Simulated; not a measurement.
# TaNi3: ground-state runs

Aim: a self-consistent state of TaNi3 in the cell shown. Runs: collinear moments without spin-orbit coupling. Methods of the runs shown: PAW.

Computed with an electronic-structure code (DFT, PBE, PAW with the program's default frozen-core files, scalar-relativistic, unless a step's input says otherwise).

**1. The system as given**

It takes space group Fmmm (No. 69, orthorhombic). Conventional cell: a = 5.093 Å, b = 5.102 Å, c = 7.409 Å, α = 90.00°, β = 90.00°, γ = 90.00°. Ta (site symmetry mmm) is surrounded by 12 Ni at 2.55 to 2.58 Å. Ni (site symmetry mmm) is surrounded by 4 Ta at 2.55 Å and 8 Ni at 2.58 Å. Ni (site symmetry 222) has 8 Ni at 2.55 to 2.58 Å and 4 Ta at 2.58 Å in its first shell of neighbours.

Coordinates:

```
CELL_PARAMETERS angstrom
0.00000 2.55115 3.70454
2.54639 0.00000 3.70454
2.54639 2.55115 0.00000
ATOMIC_POSITIONS crystal
Ta 0.00000 0.00000 0.00000
Ni 0.50000 0.50000 0.50000
Ni 0.25000 0.25000 0.25000
Ni 0.75000 0.75000 0.75000
```

Atoms are numbered in the order of the input: Ta1, Ni2, Ni3, Ni4.

**2. Collinear moments without spin-orbit coupling, PAW**

input.yaml

```yaml
crystal:
  lattice:
    - [0.0, 2.5511481569, 3.7045443348]
    - [2.5463897099, 0.0, 3.7045443348]
    - [2.5463897099, 2.5511481569, 0.0]
  atoms:
    - { symbol: Ta, position: [0.0, 0.0, 0.0], spin: 0.6 }
    - { symbol: Ni, position: [0.5, 0.5, 0.5], spin: 1.5 }
    - { symbol: Ni, position: [0.25, 0.25, 0.25], spin: 1.5 }
    - { symbol: Ni, position: [0.75, 0.75, 0.75], spin: 1.5 }
magnetization:
  spin_polarized: true
kpoints:
  mp_grid: { grid: [7, 7, 7] }
scf:
  occupations: { method: fermi_dirac, width: 0.1 }
  lower_state_search: "off"
hamiltonian:
  xc: pbe
  pseudopotentials: { kind: paw }
output:
  forces: true
  stress: true
  eigenvalues: true
```

Run with:

```
> dft run input.yaml --threads 2 --pin off --max-ram 6144MiB --backend cpu --events-out ev --progress --plain --runs-dir out
```

Q: Predict the outcome of this session. Wanted: collinear moments without spin-orbit coupling.

The runs gave:

```
                                           quantity                                                value
collinear moments without spin-orbit coupling (PAW)  pressure 6.97 GPa; largest moment 0.00 μB; gap none
```

What this shows: This start lost its moments, so the planned magnetic runs were dropped; another start might keep them. There is no gap at this level; the crystal is a metal here. Spin-orbit coupling is left out, though the cell holds Ta; in elements this heavy it can shift bands and gaps by tenths of an eV.

Time and hardware: the run behind this (4 atoms in its input) took 6.6 s of wall time on 2 threads of Intel Xeon 6975P-C (Granite Rapids), with a peak memory of 0.53 GiB. The host was shared with other jobs. The program was a development build.
